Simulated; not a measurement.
A frame of BaP2Rh2 from dynamics at 2400 K, with the forces (eV/Å) computed on a k mesh in the last three columns. Computed with DFT PBEsol, scalar-relativistic, plane waves, PAW.

Plane waves to 420 eV, a k mesh through Γ of 3×3×3 on the computed 20-atom cell and Fermi–Dirac smearing (0.21 eV); no spin polarisation.

```xyz
20
Lattice="7.765 0.150 0.182 0.150 7.375 0.086 0.182 0.086 7.772" Properties=species:S:1:pos:R:3:forces:R:3 pbc="T T T"
Ba    2.572    1.117    5.511   -0.260    0.550    0.390
Ba    1.650    6.079    1.765    0.390    1.420   -0.960
Ba    6.743    0.862    3.441    0.560   -1.520   -1.470
Ba    2.277    4.655    4.760    0.680    0.080   -0.670
P     5.722    2.586    1.571    0.010    0.850   -1.660
P     7.095    4.693    3.196    0.560    0.040    2.450
P     4.760    5.781    2.526    2.470    7.270    0.630
P     0.871    4.376    7.232   -3.220    0.360    0.870
P     2.628    2.124    2.085   -1.160    0.230   -0.360
P     6.412    1.491    5.976   -0.510   -0.220    2.730
P     5.110    6.636    5.339    0.130   -0.710    1.670
P     5.091    3.420    6.607   -1.460   -0.140    0.530
Rh    2.767    3.831    7.829    1.560   -2.400    0.790
Rh    6.988    4.399    5.925   -0.720   -2.030   -1.760
Rh    6.437    4.793    1.073   -0.360    0.570   -1.140
Rh    4.627    5.544    7.438   -0.170    0.870   -1.410
Rh    7.013    6.657    6.708    0.340    2.450    0.710
Rh    4.109    3.997    2.292   -1.590   -7.040   -1.050
Rh    0.445    3.050    1.815    1.600   -1.420   -0.420
Rh    4.800    1.372    7.722    1.150    0.790    0.120
```

Static pressure 1.7 GPa (no kinetic part), no gap on the mesh.

Counting as bonded all pairs within 1.2 times the summed covalent radii:

| atom → neighbour | mean count | mean length (Å) | spread (Å) |
| --- | --- | --- | --- |
| Ba → Ba | 5.00 | 4.27 | 0.56 |
| Ba → P | 4.75 | 3.31 | 0.34 |
| Ba → Rh | 5.25 | 3.60 | 0.40 |
| P → Ba | 2.38 | 3.31 | 0.34 |
| P → P | 0.25 | 2.42 | 0.00 |
| P → Rh | 3.50 | 2.45 | 0.26 |
| Rh → Ba | 2.62 | 3.60 | 0.40 |
| Rh → P | 3.50 | 2.45 | 0.26 |
| Rh → Rh | 3.75 | 2.83 | 0.25 |

Angles between all pairs of such bonds at an atom (mean ± spread): 94 ± 36° at Ba, 100 ± 32° at P, 97 ± 34° at Rh.

Spin-orbit coupling is left out, which matters for the bands of heavy elements.

Cost: 1 run of about 3.5 core-minutes, on Arm Neoverse V1 (shared hosts).